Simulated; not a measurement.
## MnAu: the effect of functional

The system is MnAu.

```
Au Mn
1.0
     3.23069    0.00000    0.00000
     0.00000    3.23069    0.00000
     0.00000    0.00000    3.35342
Au Mn
1 1
Cartesian
  0.0000 0.0000 0.0000
  1.6153 1.6153 1.6767
```

The cell comes from a database or a generator and needn't be the stable form of this composition.

The cell isn't the ideal one: volume scaled by 1.04.

Alike in all runs:

| Item | Value |
| --- | --- |
| Program | unnamed code |
| Task | single point |
| Potentials or basis | all-electron LAPW, scalar-relativistic |
| Cutoff | 241 eV (chosen from the basis error) |
| Basis error allowed | 0.001 eV/atom |
| k mesh | 8 × 8 × 8 |
| Occupations | fermi-dirac, width 0.05 eV |
| Spin | collinear spin, ferromagnetic start |
| Starting moments | [0.0, 4.0] μB |

Task: One run gave: pressure -5.8 GPa; moment 4.39 μB. Which functional did it use?
A. r2SCAN
B. PBEsol
C. LDA

Result: A.

```tsv
functional	pressure (GPa)	moment (μB)
LDA	-15.7	4.12
PBEsol	-11.0	4.20
r2SCAN	-5.8	4.39
```

Wall time of the runs with 2 atoms in the input: LDA single point, 39 s; PBEsol single point, 40 s; r2SCAN single point, 65 s. They ran on 2 threads of Arm Neoverse V1. The times give a sense of scale, and aren't a controlled comparison. The hosts were shared, so the times are rough. The program was a development build.
